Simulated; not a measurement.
TiNI (started from an entry of an open crystallographic database), relaxed with r2SCAN+rVV10, was run in a plane-wave code under altered settings. All numbers are computed, without spin polarisation but where a row says otherwise.

```yaml
crystal:
  lattice:
    - [3.52322, 0.00000, 0.00000]
    - [0.00000, 3.92786, 0.00000]
    - [0.00000, 0.00000, 9.02117]
  atoms:
    - { symbol: Ti, position: [0.00000, 0.50000, 0.07775] }
    - { symbol: Ti, position: [0.50000, 0.00000, 0.92225] }
    - { symbol: I, position: [0.50000, 0.50000, 0.32058] }
    - { symbol: I, position: [0.00000, 0.00000, 0.67942] }
    - { symbol: N, position: [0.50000, 0.50000, 0.96596] }
    - { symbol: N, position: [0.00000, 0.00000, 0.03404] }
```

The base run's other keys:
```yaml
kpoints:
  mp_grid: { grid: [4, 4, 2] }
hamiltonian:
  xc: hse06
scf:
  occupations: { method: fermi_dirac, width: 0.02 }
  n_extra_bands: 5
```

It takes 44 iterations with 2441 plane waves at 420 eV and 18 k points, and leaves a mean stress of -0.31 GPa. The gap over this mesh is 0.557 eV. It ran on 4 threads of Arm Neoverse N1, with other jobs on the host.

Outcomes, with energy and stress as changes against the base:

| setting | outcome | ΔF (meV/atom) | Δ mean stress (GPa) | gap on the mesh (eV) | iterations | wall time |
| --- | --- | --- | --- | --- | --- | --- |
| PBE hybrid, exx coeff 0.1, omega 0.2078 1/Å | converged | – | +1.5 | 0.083 | 27 | 65 s |
| PBE hybrid, exx coeff 0.5, unscreened | converged | – | -2.5 | 2.921 | 45 | 99 s |
| kpoints.mp_grid.shift: [0, 0, 0.5] | converged | -0.1 | 0.0 | 0.659 | 31 | 53 s |

A dash marks a value that wasn't obtained or can't be compared. Stress is positive in compression. The base took 89 s. The base's mesh is coarse for a hybrid, so its own values aren't converged.

- PBE hybrid, exx coeff 0.1, omega 0.2078 1/Å. That is 10 % exact exchange, screened with ω = 0.2078 1/Å, against HSE06's 25 % screened at 0.208 1/Å. The mean stress moves by +1.5 GPa and the gap on the mesh by -0.474 eV (to 0.083). Totals of different functionals aren't comparable.
- PBE hybrid, exx coeff 0.5, unscreened. That is 50 % exact exchange, at all ranges, against HSE06's 25 % screened at 0.208 1/Å. The mean stress moves by -2.5 GPa and the gap on the mesh by +2.364 eV (to 2.921). Totals of different functionals aren't comparable.
- kpoints.mp_grid.shift: [0, 0, 0.5]. The free energy moves by -0.1 meV an atom, the mean stress by 0.0 GPa and the gap on the mesh by +0.102 eV (to 0.659). The gap changes mostly because other points are sampled; a mesh that misses a band edge overestimates it.

No spin-orbit coupling is included; it can move band edges with weight on the heavy atoms by tenths of an eV.

The program warns that its thresholds are loose for a hybrid's stress.

Gaps or overlaps of about a tenth of an eV are at the limit of these meshes: between the points read a gap can be smaller or closed.

The meshes of the hybrids are coarse, so their gaps aren't converged to the digits shown.
